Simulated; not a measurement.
# Sc₂CO under strains and displacements

Level of theory: DFT PBEsol, scalar-relativistic, plane waves, PAW.

Settings: cutoff 420 eV, Γ-centred mesh 15×15×15 on the computed 4-atom cell, Gaussian smearing of 0.10 eV; no spin polarisation.

Reference cell:

```yaml
crystal:
  lattice:
    - [1.62139, 0.93611, 5.29006]
    - [-1.62139, 0.93611, 5.29006]
    - [0.00000, -1.87222, 5.29006]
  atoms:
    - { symbol: Sc, position: [0.24641, 0.24641, 0.24641] }
    - { symbol: Sc, position: [0.75359, 0.75359, 0.75359] }
    - { symbol: C, position: [0.50000, 0.50000, 0.50000] }
    - { symbol: O, position: [0.00000, 0.00000, 0.00000] }
```

Each variant moves atoms of this cell by the vectors given, if any (Å), and then applies a symmetric strain (tensor components, Cartesian axes). The reference cell isn't relaxed at this level. Energies are per atom at zero smearing, counted from the lowest variant. Pressure is positive in compression.

1. strain (xx yy zz yz xz xy, %) -2.66 -2.66 3.34 0.00 0.00 0.00; moves: Sc1 (0.000, 0.000, -0.042); Sc2 (0.000, 0.000, 0.042)
2. strain (xx yy zz yz xz xy, %) 4.18 4.54 3.45 3.46 -6.00 0.31; moves: Sc1 (-0.042, 0.024, -0.070); Sc2 (0.042, -0.024, 0.070)
3. strain (xx yy zz yz xz xy, %) 0.63 0.63 -8.37 0.00 0.00 0.00; moves: Sc1 (0.000, 0.000, -0.212); Sc2 (0.000, 0.000, 0.212)
4. strain (xx yy zz yz xz xy, %) 5.26 5.26 2.26 0.00 0.00 0.00; moves: Sc1 (0.000, 0.000, 0.141); Sc2 (0.000, 0.000, -0.141)
5. strain (xx yy zz yz xz xy, %) -1.00 -1.00 2.00 0.00 0.00 0.00; moves: Sc1 (0.000, 0.000, -0.141); Sc2 (0.000, 0.000, 0.141)
6. strain (xx yy zz yz xz xy, %) 4.36 4.36 2.86 0.00 0.00 0.00; moves: Sc1 (0.000, 0.000, -0.042); Sc2 (0.000, 0.000, 0.042)

| variant | ΔE (meV/atom) | P (GPa) | largest force (eV/Å) | gap on mesh (eV) | space group |
| --- | --- | --- | --- | --- | --- |
| 1 | 0.0 | 0.54 | 1.20 | 0 | R-3m |
| 2 | ? | ? | ? | ? | ? |
| 3 | ? | ? | ? | ? | ? |
| 4 | 240.5 | -22.26 | 2.95 | 0 | R-3m |
| 5 | 121.7 | 3.70 | 4.28 | 0.39 | R-3m |
| 6 | 88.7 | -17.91 | 0.52 | 0.11 | R-3m |

Task: Give the withheld rows.

Result:
```csv
variant,ΔE (meV/atom),P (GPa),largest force (eV/Å),gap on mesh (eV),space group
2,193.1,-14.30,1.95,0,C2/m
3,469.5,24.95,7.86,0.43,R-3m
```

An odd mesh misses points on the zone edge, so a gap read on it can be too wide.

Run times: 6 timed runs behind this (PBEsol single point; inputs of 4 atoms) took 13 to 45 s of wall time each (median 18 s), on one thread (processor not recorded). Launch command: `dft run input.yaml --threads 1 --pin off --max-ram 1331MiB --backend cpu --events-out ev --progress --plain --runs-dir out`. The program was a development build.
